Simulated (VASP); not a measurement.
# ScAlN2 (I4_1/amd) in VASP: further runs, part 2 of 2

VASP 6.6.1. The steps go on from the part before.

## 3. Single point, PBE

The input, INCAR:

```
SYSTEM = ScAlN2
  PREC = Accurate
  ENCUT = 400
  EDIFF = 1E-7
  ISMEAR = 0
  SIGMA = 0.05
  LREAL = .FALSE.
  LASPH = .TRUE.
  NELM = 100
  ALGO = Normal
  ISIF = 2
  LWAVE = .FALSE.
  LCHARG = .FALSE.
  GGA = PE
  ADDGRID = .FALSE.
```

The input, KPOINTS:

```
Automatic mesh
0
G
  6 6 6
  0 0 0
```

The input, POSCAR:

```
ScAlN2
1.0
   -2.1994840000      2.1994840000      4.1986215000
    2.1994840000     -2.1994840000      4.1986215000
    2.1994840000      2.1994840000     -4.1986215000
Sc Al N
2 2 4
Direct
    0.0249300000      0.0218680000      0.0351080000
    0.7198370000      0.2671030000      0.4923180000
    0.4765170000      0.5115960000     -0.0129080000
    0.2484910000      0.7593750000      0.5245910000
    0.7367600000      0.7096570000     -0.0236770000
    0.0068390000      0.5017400000      0.4914030000
    0.2796040000      0.2446150000      0.0075380000
    0.4969160000      0.9859050000      0.4975910000
```

Potentials or basis: VASP PAW PBE potentials, release 64 (Sc_sv, Al, N).

Run with:

```bash
$ cat potpaw_PBE.64/Sc_sv/POTCAR potpaw_PBE.64/Al/POTCAR potpaw_PBE.64/N/POTCAR > POTCAR
$ mpirun -np 1 vasp_std > vasp.out
```

OUTCAR:

```text
SYSTEM = ScAlN2
   PREC = Accurate
   ENCUT = 400
   EDIFF = 1E-7
   ISMEAR = 0
   LREAL = .FALSE.
   LASPH = .TRUE.
   NELM = 100
   ISIF = 2
   GGA = PE

 Found    112 irreducible k-points:

 Following reciprocal coordinates:
            Coordinates               Weight
  0.000000  0.000000  0.000000      1.000000
  0.166667  0.000000 -0.000000      2.000000
  0.000000  0.166667 -0.000000      2.000000
  0.000000  0.166667 -0.166667      2.000000
  0.166667  0.000000 -0.166667      2.000000
  0.333333  0.000000  0.000000      2.000000
   k-points           NKPTS =    112   k-points in BZ     NKDIM =    112   number of bands    NBANDS=     29
   number of dos      NEDOS =    301   number of ions     NIONS =      8
   total plane-waves  NPLWV =  46656
   dimension x,y,z NGX =    36 NGY =   36 NGZ =   36
   dimension x,y,z NGXF=    72 NGYF=   72 NGZF=   72
   ions per type =               2   2   4
   NGX,Y,Z   is equivalent  to a cutoff of  11.45, 11.45, 11.45 a.u.
   NGXF,Y,Z  is equivalent  to a cutoff of  22.91, 22.91, 22.91 a.u.
 SYSTEM =  ScAlN2
   PREC   = accura    normal or accurate (medium, high low for compatibility)
   ISTART =      0    job   : 0-new  1-cont  2-samecut
   ICHARG =      2    charge: 1-file 2-atom 10-const
   ISPIN  =      1    spin polarized calculation?
   LNONCOLLINEAR =      F non collinear calculations
   LSORBIT =      F    spin-orbit coupling
   LASPH  =      T    aspherical Exc in radial PAW
   ENCUT  =  400.0 eV  29.40 Ry    5.42 a.u.   8.52  8.52  8.52*2*pi/ulx,y,z
   NELM   =    100;   NELMIN=  2; NELMDL= -5     # of ELM steps
   EDIFF  = 0.1E-06   stopping-criterion for ELM
   LREAL  =      F    real-space projection
   EDIFFG = 0.1E-05   stopping-criterion for IOM
   NSW    =      0    number of steps for IOM
   IBRION =     -1    ionic relax: 0-MD 1-quasi-New 2-CG
   NFREE  =      0    steps in history (QN), initial steepest desc. (CG)
   ISIF   =      2    stress and relaxation
   ISYM   =      2    0-nonsym 1-usesym 2-fastsym
   POTIM  = 0.5000    time-step for ionic-motion
   TEBEG  =    0.0;   TEEND  =   0.0 temperature during run
   PSTRESS=    0.0 pullay stress
   NELECT =      48.0000    total number of electrons
   NUPDOWN=      -1.0000    fix difference up-down
   EMIN   =  10.00;   EMAX   =-10.00  energy-range for DOS
   EFERMI =   0.00;   METHOD = LEGACY
   ISMEAR =     0;   SIGMA  =   0.05  broadening in eV -4-tet -1-fermi 0-gaus
   EFERMI_NEDOS =   21; number of points for ismear=-14 and -15
   IALGO  =     38    algorithm
   IMIX   =      4    mixing-type and parameters
     AMIX     =   0.40;   BMIX     =  1.00
     AMIX_MAG =   1.60;   BMIX_MAG =  1.00
  volume/ion in A,a.u.               =      10.16        68.54
  Fermi-wavevector in a.u.,A,eV,Ry     =   1.373681  2.595880 25.674176  1.886999
  Thomas-Fermi vector in A             =   2.499176
   LORBIT       =      0    0 simple, 1 ext, 2 COOP (PROOUT), +10 PAW based schemes
   GGA     = PE    functional components
   LHFCALC =     F    Hartree Fock is set to
   AEXX    =    0.0000 exact exchange contribution
   IVDW    =     0    specifies the selected vdW correction
   LEPSILON=     F    determine dielectric tensor
   LRPA    =     F    only Hartree local field effects (RPA)
 non-spin polarized calculation
 Gauss-broadening in eV      SIGMA  =   0.05
  energy-cutoff  :      400.00
  volume of cell :       81.25
 maximum number of plane-waves:      1493
 NGX is ok and might be reduce to    36
   NGX = 17   NGY = 17   NGZ = 17

 number of electron      48.0000003 magnetization

 Free energy of the ion-electron system (eV)
  ---------------------------------------------------
  ext. energy  EPLUGINS =         0.00000000
  ---------------------------------------------------
  free energy    TOTEN  =       -64.21729557 eV

  energy without entropy =      -64.21729557  energy(sigma->0) =      -64.21729557

 E-fermi :   7.3604     XC(G=0): -11.9084

 val. band max:        7.0172206102   @ k =   0.0000   0.0000   0.0000
 cond. band min:       8.3447294181   @ k =   0.5000   0.5000   0.5000
 fundamental gap:      1.3275088079
 Fermi energy:         7.3604478785

 k-point     1 :       0.0000    0.0000    0.0000
  band No.  band energies     occupation
      1     -40.8281      2.00000
      2     -40.4854      2.00000
      3     -19.7739      2.00000
      4     -19.5824      2.00000
      5     -19.5588      2.00000
      6     -19.2964      2.00000
[... 181 lines left out ...]
     28      11.8066      0.00000
     29      11.9491      0.00000

 [... further k-points ...]

------------------------ aborting loop because EDIFF is reached ----------------------------------------

  FORCE on cell =-STRESS in cart. coord.  units (eV):
  Direction    XX          YY          ZZ          XY          YZ          ZX
  --------------------------------------------------------------------------------------
  -------------------------------------------------------------------------------------
  Total        1.1649186      0.7199767     -0.5001785      0.2743293      1.5374358      0.0152620
  in kB       22.9719479     14.1977875     -9.8634149      5.4097156     30.3179080      0.3009634
  external PRESSURE =       9.1021068 kB  Pullay stress =       0.0000000 kB

 VOLUME and BASIS-vectors are now :
 -----------------------------------------------------------------------------
  energy-cutoff  :      400.00
  volume of cell :       81.25
      direct lattice vectors                 reciprocal lattice vectors
    -2.199484000  2.199484000  4.198621500     0.000000000  0.227326046  0.119086705
     2.199484000 -2.199484000  4.198621500     0.227326046  0.000000000  0.119086705
     2.199484000  2.199484000 -4.198621500     0.227326046  0.227326046  0.000000000

 POSITION                                       TOTAL-FORCE (eV/Angst)
 -----------------------------------------------------------------------------------
      0.07048      0.08395      0.04908        -0.720018     -1.516407     -1.379563
      0.08706      2.07863      2.07673        -1.355922      2.553672      0.779753
      2.24825      2.09394      0.00429         0.005322      0.842959     -0.345771
      2.27751      0.03015      2.02909        -0.145453     -0.342707      1.034779
      2.08779      2.20702      1.97375         2.076470      0.033486      0.063842
      2.16936     -0.00769      0.07212         0.670341      0.648797      0.298916
     -0.06038      0.09354      2.16935        -0.235315     -2.049023      0.593617
      2.16997      0.01892      4.13661        -0.295425     -0.170775     -1.045574
 -----------------------------------------------------------------------------------
    total drift:                                0.000262      0.000018     -0.000290

  FREE ENERGIE OF THE ION-ELECTRON SYSTEM (eV)
  ---------------------------------------------------
  free  energy   TOTEN  =       -64.2172955706 eV

  energy  without entropy=      -64.2172955706  energy(sigma->0) =      -64.21729557
```

Run time: 3.4 min. Hardware: 1 thread of AMD EPYC 9R14 (Zen 4), shared host; peak memory 0.28 GiB.

These settings aren't checked as converged: the numbers below hold their error.

Results:

| Item | Value |
| --- | --- |
| Free energy | -64.2173 eV |
| Largest force | 2.995 eV/Å |
| Band gap on the k mesh | 1.33 eV, indirect (least direct gap 1.78 eV) |

Caveat: the cutoff is under 1.25 times the usual one of these potentials, so pressure, stress and relaxed cells hold a basis-set (Pulay) error.

## 4. Single point, PBE

Changes to INCAR since step 3:

```diff
@@ -2,3 +2,3 @@
   PREC = Accurate
-  ENCUT = 400
+  ENCUT = 460
   EDIFF = 1E-7
```

KPOINTS is that of step 3.

POSCAR is that of step 3.

Run with:

```bash
$ cat potpaw_PBE.64/Sc_sv/POTCAR potpaw_PBE.64/Al/POTCAR potpaw_PBE.64/N/POTCAR > POTCAR
$ mpirun -np 1 vasp_std > vasp.out
```

Run time: 4.6 min. Hardware: 1 thread of AMD EPYC 9R14 (Zen 4), shared host; peak memory 0.34 GiB.

The run converged, but some of its settings lie outside the range that counts as converged, so its numbers aren't taken as properties of the crystal.

Results:

| Property | Result |
| --- | --- |
| Free energy | -64.2231 eV |
| Pressure | 3.9 GPa |
| Largest force | 2.987 eV/Å |
| Band gap on the k mesh | 1.33 eV, indirect (least direct gap 1.78 eV) |

Caveat: the cutoff is under 1.25 times the usual one of these potentials, so pressure, stress and relaxed cells hold a basis-set (Pulay) error.

## 5. Single point, PBE

Changes to INCAR since step 4:

```diff
@@ -1,4 +1,4 @@
 SYSTEM = ScAlN2
-  PREC = Accurate
-  ENCUT = 460
+  PREC = Low
+  ENCUT = 520
   EDIFF = 1E-7
```

KPOINTS is that of step 4.

POSCAR is that of step 4.

Potentials or basis: VASP PAW PBE potentials, release 64 (Sc_sv, Al, N).

Run with:

```bash
$ cat potpaw_PBE.64/Sc_sv/POTCAR potpaw_PBE.64/Al/POTCAR potpaw_PBE.64/N/POTCAR > POTCAR
$ mpirun -np 1 vasp_std > vasp.out
```

OUTCAR:

```text
SYSTEM = ScAlN2
   PREC = Low
   ENCUT = 520
   EDIFF = 1E-7
   ISMEAR = 0
   LREAL = .FALSE.
   LASPH = .TRUE.
   NELM = 100
   ISIF = 2
   GGA = PE

 Found    112 irreducible k-points:

 Following reciprocal coordinates:
            Coordinates               Weight
  0.000000  0.000000  0.000000      1.000000
  0.166667  0.000000 -0.000000      2.000000
  0.000000  0.166667 -0.000000      2.000000
  0.000000  0.166667 -0.166667      2.000000
  0.166667  0.000000 -0.166667      2.000000
  0.333333  0.000000  0.000000      2.000000
   k-points           NKPTS =    112   k-points in BZ     NKDIM =    112   number of bands    NBANDS=     29
[... 273 lines left out ...]
  Total        3.0176403      2.5736140      1.2934998      0.2680642      1.5352598      0.0103456
  in kB       59.5072281     50.7511242     25.5075423      5.2861694     30.2749979      0.2040131
  external PRESSURE =      45.2552982 kB  Pullay stress =       0.0000000 kB

 VOLUME and BASIS-vectors are now :
 -----------------------------------------------------------------------------
  energy-cutoff  :      520.00
  volume of cell :       81.25
      direct lattice vectors                 reciprocal lattice vectors
    -2.199484000  2.199484000  4.198621500     0.000000000  0.227326046  0.119086705
     2.199484000 -2.199484000  4.198621500     0.227326046  0.000000000  0.119086705
     2.199484000  2.199484000 -4.198621500     0.227326046  0.227326046  0.000000000

 POSITION                                       TOTAL-FORCE (eV/Angst)
 -----------------------------------------------------------------------------------
      0.07048      0.08395      0.04908        -0.715808     -1.514161     -1.384155
      0.08706      2.07863      2.07673        -1.349318      2.547990      0.782362
      2.24825      2.09394      0.00429         0.003540      0.844749     -0.340960
      2.27751      0.03015      2.02909        -0.145547     -0.344073      1.029954
      2.08779      2.20702      1.97375         2.070202      0.037148      0.073857
      2.16936     -0.00769      0.07212         0.667118      0.653563      0.295213
     -0.06038      0.09354      2.16935        -0.233676     -2.049783      0.577907
      2.16997      0.01892      4.13661        -0.296512     -0.175434     -1.034178
 -----------------------------------------------------------------------------------
    total drift:                               -0.004072     -0.001610      0.005220

  FREE ENERGIE OF THE ION-ELECTRON SYSTEM (eV)
  ---------------------------------------------------
  free  energy   TOTEN  =       -64.2158145479 eV

  energy  without entropy=      -64.2158145479  energy(sigma->0) =      -64.21581455
```

stdout:

```text
POSCAR found type information on POSCAR ScAlN
 POSCAR found :  3 types and       8 ions
 scaLAPACK will be used
 LDA part: xc-table for (Slater+PW92), standard interpolation
 POSCAR, INCAR and KPOINTS ok, starting setup
 FFT: planning ... GRIDC
 FFT: planning ... GRID_SOFT
 FFT: planning ... GRID
 WAVECAR not read
 entering main loop
```

It took 2.5 min on 1 thread of AMD EPYC 9R14 (Zen 4), shared host; peak memory 0.27 GiB.

These settings aren't checked as converged: the numbers below hold their error.

Results:

| Item | Value |
| --- | --- |
| Free energy | -64.2158 eV |
| Pressure | 4.5 GPa |
| Largest force | 2.987 eV/Å |
| Band gap on the k mesh | 1.33 eV, indirect (least direct gap 1.78 eV) |

## 6. The reference run

An earlier run on the cell as given: functional PBE; potentials or basis VASP PAW PBE potentials, release 64 (Sc_sv, Al, N); cutoff 520 eV; k mesh 9 × 9 × 9; occupations fermi-dirac, width 0.05 eV; no spin polarisation.

* Pressure: 0.0 GPa
* Band gap on the k mesh: 1.00 eV, indirect (least direct gap 1.05 eV)
